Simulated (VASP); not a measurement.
## CaF2: single point with PBE

Crystal: CaF2.

```
CELL_PARAMETERS angstrom
3.80094 0.00000 0.00000
0.00000 3.80094 0.00000
0.00000 0.00000 2.94174
ATOMIC_POSITIONS crystal
Ca 0.00000 0.00000 0.50000
F 0.00000 0.50000 0.00000
F 0.50000 0.00000 0.00000
```

The cell comes from a database or a generator and needn't be the stable form of this composition.

- Program: VASP 6.6.1
- Task: single point
- Functional: PBE
- Potentials or basis: VASP PAW PBE potentials, release 64 (Ca_sv, F)
- Cutoff: 520 eV
- k mesh: 8 × 8 × 8
- Occupations: gaussian, width 0.05 eV
- Spin: no spin polarisation
- Dipole correction: no
- Further INCAR settings: ALGO = Normal; EDIFF = 1e-07; NBANDS = 19

The pressure is 0.2 GPa. The band gap on the k mesh is 5.16 eV, indirect (least direct gap 5.77 eV).

Stress tensor (GPa, compression positive):
```
-2.36  0.00  0.00
 0.00 -2.36  0.00
 0.00  0.00  5.37
```

Levels at points of the mesh, in eV from the valence-band top:
```
           k point  band 9  band 10  band 11  band 12  band 13  band 14  band 15  band 16
(0.00, 0.00, 0.00)   -1.22    -0.90    -0.61    -0.61     5.16     6.58     7.87     8.25
(0.50, 0.00, 0.00)   -1.49    -1.38    -1.36    -1.05     6.12     8.04     8.35     9.29
(0.50, 0.50, 0.00)   -1.36    -1.36    -1.22    -0.10     6.84     7.93     9.99    10.18
(0.00, 0.00, 0.50)   -2.93    -2.49    -0.53    -0.53     8.88     8.99     9.67     9.67
(0.50, 0.00, 0.50)   -2.14    -1.74    -1.25    -1.01     7.97     8.17     9.35     9.51
(0.50, 0.50, 0.50)   -2.08    -2.08    -0.87     0.00     6.71     7.65     7.65     9.08
```

Run time: 40 s on 1 thread of Intel(R) Xeon(R) Platinum 8259CL CPU @ 2.50GHz (Skylake/Cascade Lake), on a shared host, peak memory 0.19 GiB.

A k mesh can miss the band edges. Expect the measured gap to be larger: semilocal functionals such as PBE lack the derivative discontinuity.
